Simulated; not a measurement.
The cell comes from COD entry 9008916, which wasn't checked; take it as a given geometry.

An input for TeRh and the output that it gave: DFT, PBE, all-electron LAPW, scalar-relativistic.

```yaml
crystal:
  lattice:
    - [3.9899994106, 0.0, 0.0]
    - [-1.9949997053, 3.4554408507, 0.0]
    - [0.0, 0.0, 5.66]
  atoms:
    - { symbol: Te, position: [0.3333333333, 0.6666666667, 0.25] }
    - { symbol: Te, position: [0.6666666667, 0.3333333333, 0.75] }
    - { symbol: Rh, position: [0.0, 0.0, 0.0] }
    - { symbol: Rh, position: [0.0, 0.0, 0.5] }
kpoints:
  mp_grid: { grid: [10, 10, 6] }
  band_path:
    path:
      - [0.0, 0.0, 0.0]
      - [0.5, 0.0, 0.0]
      - [0.3333333333, 0.3333333333, 0.0]
      - [0.0, 0.0, 0.0]
      - [0.0, 0.0, 0.5]
      - [0.5, 0.0, 0.5]
      - [0.3333333333, 0.3333333333, 0.5]
      - [0.0, 0.0, 0.5]
      - [0.5, 0.0, 0.5]
    npoints: 8
scf:
  occupations: { method: fermi_dirac, width: 0.03 }
hamiltonian:
  xc: pbe
  pseudopotentials: { kind: all_electron, lapw: { basis_error: 0.001 } }
output:
  forces: true
  stress: true
  eigenvalues: true
  fatbands: true
  populations: true
  dos: { projected: true, de: 0.2, e_range: [-14, 8] }
```

Output:

```
Te: projections on atomic orbitals take those of the free atom 1s2 2s2 2p6 3s2 3p6 3d10 4s2 4p6 4d10 5s2 5p4, of charge +0.00 (hamiltonian.pseudopotentials.projection_atoms)
Rh: projections on atomic orbitals take those of the free atom 1s2 2s2 2p6 3s2 3p6 3d10 4s2 4p6 4d8 5s1, of charge +0.00 (hamiltonian.pseudopotentials.projection_atoms)
LAPW: plane waves up to 8.470 Å⁻¹, error target 1.0e-3 eV per atom; small_component_spin mean_spin; Rh in spheres of 1.352 Å, 27 of its electrons in bands, Dirac shells []; Te in spheres of 1.351 Å, 24 of its electrons in bands, Dirac shells []
Engine: dft
Pseudopotentials: kind: all_electron
Pseudopotential: Te, LAPW, valence charge 24, Koelling and Harmon's equation, gaussian nucleus
Pseudopotential: Rh, LAPW, valence charge 27, Koelling and Harmon's equation, gaussian nucleus
Functional definition: PBE
  parameter kappa = 0.804
  parameter beta = 0.06672455060314922
  exchange = pbe_x(kappa = kappa, mu = beta*pi^2/3)
  correlation = pbe_c(beta = beta)
Crystal: 4 atoms, lattice volume = 78.036 Å³
Basis set: ecut = 273.3018307330037 eV, 807 PW (Γ), exchange–correlation at level 2
Bands: 62, of which v1, the nominal top of the filled ones, is band 51 counted from 1 (50 counted from 0)
Symmetry: 24 space group operations
Space group: P63/mmc (ITA 194), of the structure as read, at distance tolerance 4.3e-5 Å
k-points: 56 of 600
Non-local potential: Te, projectors of the file, none
Non-local potential: Rh, projectors of the file, none
Initial density: superposition of atomic densities (chi_scale 0.1, normalization cell, long waves kept (reshape's long-wave potential 0.00 eV rms))
Initial wavefunctions: plane waves of lowest kinetic energy (no species holds an atomic orbital)
Functional: x = pbe(κ = 0.804, μ = 0.2195149727645171), c = pbe(β = 0.06672455060314922)
iter 1 solved again at ethr=3.98e-4 eV; its pass at ethr=1.00e-1 eV (dr2=4.06e-1 eV) is discarded
SCF iter   1: F=—  HF=-630144.702639 eV  |F-HF|=—  |Δ(HF+E_count)|=         —  Δρ=2.11e-2  dr2=4.06e-1  ethr=3.98e-4  ⟨swp⟩=2.6  Hψ=22753  notcnv=0
preconditioner: auto → LDOS  [metal: Δε(μ)=0.032 eV  Ē_g=10.308 eV  σ=0.030 eV  W_gap=0.25  n_scr=22 (ndim 8)  ℏωp=23.0 eV  f_vac=0.020  D(μ)=2.30/eV (n_scr^D=22)  β→1.0]
iter 2 solved again at ethr=9.26e-6 eV; its pass at ethr=3.98e-4 eV (dr2=9.45e-3 eV) is discarded
SCF iter   2: F=—  HF=-630144.547861 eV  |F-HF|=—  |Δ(HF+E_count)|=   1.55e-1  Δρ=3.51e-3  dr2=9.44e-3  ethr=9.26e-6  ⟨swp⟩=2.0  Hψ=18002  notcnv=0
SCF iter   3: F=—  HF=-630144.462264 eV  |F-HF|=—  |Δ(HF+E_count)|=   8.56e-2  Δρ=1.78e-3  dr2=1.30e-3  ethr=9.26e-6  ⟨swp⟩=3.0  Hψ=11537  notcnv=0
SCF iter   4: F=—  HF=-630144.452208 eV  |F-HF|=—  |Δ(HF+E_count)|=         —  Δρ=5.14e-4  dr2=1.17e-4  ethr=1.27e-6  ⟨swp⟩=2.6  Hψ=10141  notcnv=0
the basis was enlarged: its passes take 824.1 KiB over the memory plan, 1 of 1 planned eigensolver slots
SCF iter   5: F=—  HF=-630144.451829 eV  |F-HF|=—  |Δ(HF+E_count)|=   3.79e-4  Δρ=9.30e-5  dr2=3.93e-6  ethr=1.15e-7  ⟨swp⟩=3.0  Hψ=10292  notcnv=0
SCF iter   6: F=—  HF=-630144.451813 eV  |F-HF|=—  |Δ(HF+E_count)|=   1.59e-5  Δρ=1.67e-5  dr2=1.74e-7  ethr=3.86e-9  ⟨swp⟩=3.0  Hψ=10450  notcnv=0
SCF iter   7: F=-630144.451813 eV  HF=-630144.451813 eV  |F-HF|=1.61e-8  |Δ(HF+E_count)|=   4.18e-8  Δρ=4.64e-6  dr2=1.44e-8  ethr=1.70e-10  ⟨swp⟩=3.0  Hψ=10445  notcnv=0
SCF 1 converged in 7 iterations: F = -630144.451813 eV  dr2 = 1.44e-8
NSCF: frozen V_eff on 65 k-points
SCF converged after 7 iterations
Free energy (F): -630144.451813 eV
Harris-Foulkes:  -630144.451813 eV  (|F-HF|=1.61e-8)
Internal energy: -630144.445050 eV  (E = F + TS)
E sigma→0 (E₀):  -630144.448432 eV
Entropy (-TS):   -0.006763 eV (-1.691 meV/atom)
Fermi energy:    19.221206 eV
--- Per-component energies (eV) ---
  E_band       = -7692.438811
  E_kinetic    = 661756.192327
  E_xc         = -17150.147019
  E_electrostatic = -1274750.490359  (all electrons and nuclei)
  E_smearing   = -0.006763  (= −TS)
  E_closure    = 0.000000  (closes the sum)
  E_atoms      = -630122.524747  (free atoms, spherical and without spin; not in F)
  Σ components = -630144.451813   (vs F -630144.451813, Δ=0.00e0)
  Basis errors (estimates in eV, not in F): energy 3.6e-4 per atom: plane waves 3.1e-4 (1.7e-4 summed), levels above the bands 4.2e-148, relativity 5.4e-8, radial functions 4.6e-5, core shells 2.6e-7; eigenvalues (radial functions only) 1.6e-6; not estimated: angular momenta, meshes, grids; target (lapw.basis_error) 1.0e-3; muffin-tin radii Rh 1.352 Å, Te 1.351 Å
--- Forces (eV/Å), atoms counted from 1 ---
  atom   1  Te    -0.00000000    -0.00000000     0.00000000
  atom   2  Te     0.00000000     0.00000000     0.00000000
  atom   3  Rh     0.00000000    -0.00000000     0.00000000
  atom   4  Rh     0.00000000    -0.00000000     0.00000000
  max |Σ_I F_I| component: 9.25e-18 eV/Å
--- Stress (GPa, compression-positive) ---
        6.394866       0.000000       0.000000
       -0.000000       6.394866      -0.000000
        0.000000      -0.000000       4.697311
  P = ⅓ Tr σ = 5.8290 GPa (58.290 kbar)
--- Band table (eV; the first three rows and the last of 56) ---
  k-point 0: bands = ["-277.1145", "-277.1145", "-277.1145", "-277.1145", "-277.0826", "-277.0826", "-277.0623", "-277.0623", "-277.0623", "-277.0623", "-141.2251", "-141.2251", "-91.2713", "-91.2712", "-91.2634", "-91.2634", "-91.2634", "-91.2634", "-59.1061", "-59.0857", "-27.2323", "-27.0333", "-27.0333", "-27.0079", "-27.0079", "-26.9871", "-18.6079", "-18.6079", "-18.5987", "-18.5987", "-18.5987", "-18.5974", "-18.5930", "-18.5930", "-18.5905", "-18.5905", "5.1503", "7.7568", "12.1509", "13.7267", "13.7267", "15.0204", "16.0090", "16.0090", "16.5695", "16.5695", "17.8958", "17.8958", "18.2538", "18.2538", "19.6599", "20.1215", "21.8009", "22.3199", "22.3199", "23.9077", "24.7518", "24.7518", "28.1617", "28.2207", "28.2207", "29.1707"]
  k-point 1: bands = ["-277.1145", "-277.1145", "-277.1145", "-277.1145", "-277.0826", "-277.0826", "-277.0623", "-277.0623", "-277.0623", "-277.0623", "-141.2251", "-141.2251", "-91.2713", "-91.2712", "-91.2634", "-91.2634", "-91.2634", "-91.2634", "-59.1047", "-59.0870", "-27.2161", "-27.0316", "-27.0316", "-27.0096", "-27.0096", "-27.0037", "-18.6068", "-18.6068", "-18.5986", "-18.5983", "-18.5983", "-18.5975", "-18.5933", "-18.5933", "-18.5916", "-18.5916", "5.2651", "7.4496", "12.6045", "13.8387", "13.8387", "15.1294", "16.0954", "16.0954", "16.1485", "16.1485", "17.5456", "17.5456", "18.9649", "18.9649", "19.0697", "19.5661", "22.1697", "22.1697", "22.2783", "24.4706", "24.9071", "24.9071", "27.6528", "27.6528", "27.8671", "27.9741"]
  k-point 2: bands = ["-277.1145", "-277.1145", "-277.1145", "-277.1145", "-277.0826", "-277.0826", "-277.0623", "-277.0623", "-277.0623", "-277.0623", "-141.2251", "-141.2251", "-91.2713", "-91.2712", "-91.2634", "-91.2634", "-91.2634", "-91.2634", "-59.1010", "-59.0908", "-27.1716", "-27.0491", "-27.0270", "-27.0270", "-27.0142", "-27.0142", "-18.6037", "-18.6037", "-18.5984", "-18.5977", "-18.5976", "-18.5976", "-18.5945", "-18.5945", "-18.5943", "-18.5943", "5.6017", "6.7984", "13.6561", "14.1691", "14.1691", "15.2735", "15.3950", "15.3950", "16.3428", "16.3428", "17.1403", "17.1403", "18.0790", "18.6048", "19.9848", "19.9848", "21.7097", "21.7097", "23.1720", "25.1146", "25.3240", "25.3240", "26.6304", "26.7289", "26.7289", "27.5565"]
  k-point 55: bands = ["-277.1145", "-277.1145", "-277.1145", "-277.1145", "-277.0826", "-277.0826", "-277.0623", "-277.0623", "-277.0623", "-277.0623", "-141.2251", "-141.2251", "-91.2712", "-91.2712", "-91.2634", "-91.2634", "-91.2634", "-91.2634", "-59.0957", "-59.0957", "-27.1104", "-27.1104", "-27.0256", "-27.0256", "-27.0235", "-27.0235", "-18.6031", "-18.6031", "-18.6001", "-18.6001", "-18.5947", "-18.5947", "-18.5933", "-18.5933", "-18.5914", "-18.5914", "7.1421", "7.1421", "13.0197", "13.0197", "13.9773", "13.9773", "14.9191", "14.9191", "16.7604", "16.7604", "17.0076", "17.0076", "17.7489", "17.7489", "18.2808", "18.2808", "22.0935", "22.0935", "24.6974", "24.6974", "25.7018", "25.7018", "27.7712", "27.7712", "28.1442", "28.1442"]
--- Löwdin populations: 4 sites ---
  site symbol       q [e]
     0     Te     51.7552
     1     Te     51.7552
     2     Rh     45.0693
     3     Rh     45.0693
  spilling = 0.001809 (of n_electrons = 194.000000)
```

Run time: the run behind this (4 atoms in its input) needed 96 s (wall time) on one thread (processor not recorded). The program was a development build.
